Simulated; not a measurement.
Stationary points along a deformation path in ZrO$_{2}$

Level of theory: DFT PBEsol, scalar-relativistic, plane waves, PAW. The runs took a 420 eV cutoff, a Γ-centred 8×8×8 mesh and Gaussian smearing (0.05 eV). No spin polarisation. Energies are free energies at this smearing, counted from the undisturbed cell; pressure is positive in compression.

The starting cell (relaxed at this level; this fluorite-type form isn't the usual structure):

```
CELL_PARAMETERS angstrom
0.00000 2.53213 2.53213
2.53213 0.00000 2.53213
2.53213 2.53213 0.00000
ATOMIC_POSITIONS crystal
Zr 0.00000 0.00000 0.00000
O 0.25000 0.25000 0.25000
O 0.75000 0.75000 0.75000
```

At fixed volume and fractional coordinates, lengths along (0.000, 0.000, 1.000) are scaled against those across it; ρ is that ratio over its starting value. V = 10.823 Å³/atom. Δσ is the stress along the axis less the mean stress across it (compression positive).

| ρ | ΔE (meV/atom) | Δσ (GPa) | space group |
| --- | --- | --- | --- |
| 0.650 | 1410.5 | 87.15 | I4/mmm |
| 0.707 | 1097.3 | 90.07 | I4/mmm |
| 0.780 | 627.6 | 112.23 | I4/mmm |
| 0.850 | 265.0 | 73.30 | I4/mmm |
| 0.920 | 69.2 | 36.93 | I4/mmm |
| 0.960 | 16.6 | 18.04 | I4/mmm |
| 1.000 | 0.0 | 0.00 | Fm-3m |
| 1.050 | 23.8 | -21.79 | I4/mmm |
| 1.100 | 91.7 | -43.10 | I4/mmm |
| 1.200 | 341.6 | -84.92 | I4/mmm |
| 1.300 | 718.1 | -121.04 | I4/mmm |
| 1.414 | 1219.8 | -135.53 | I4/mmm |
| 1.500 | 1555.1 | -119.50 | I4/mmm |

Question: How does the stress give the slope of the energy, and where is the energy stationary?

Answer: Along the path d ln(length) is 2/3 d ln ρ on the axis and −1/3 d ln ρ across it, so dE/d ln ρ = −(2/3) V Δσ: the energy falls with ρ where Δσ is positive. Δσ vanishes or changes sign at ρ = 1.000 (Fm-3m), a minimum at 0.0 meV/atom. Pairs of stationary points between two samples would go unseen, and could change a minimum read from distant neighbours into a maximum. At ρ = 1.000 the cell is cubic, where symmetry alone makes the stress isotropic and the slope zero.

Question: Which shear constant sets the curvature at ρ = 1?

Answer: For a cubic crystal E/V = (2/3) C (ln ρ)² with C = C′ = (C11 − C12)/2, so Δσ = −2C ln ρ. The parabola of Δσ against ln ρ through ρ = 0.960, 1 and 1.050 gives C ≈ 222 GPa with the ions clamped, rough because the steps are large.

Question: Integrate that slope from ρ = 1 to 0.850 by the trapezoid rule.

Answer: With V/N in Å³ and 1 eV/Å³ = 160.2 GPa the slopes at ρ = 1.000, 0.960, 0.920, 0.850 are 0, -813, -1663, -3301 meV/atom per unit of ln ρ. The steps add 16.6 + 52.7 + 196.4 = 265.7 meV/atom, against 265.0 from the energies; the trapezoid rule misses the curvature of the slope within each step.

The gap closes along the scan, which can put kinks into the curve.

Time and hardware: 13 of the runs behind this (PBEsol single point; inputs of 3 atoms) took 1.2 to 2.8 s of wall time each (median 2.1 s), on one thread (processor not recorded). The program was a development build.
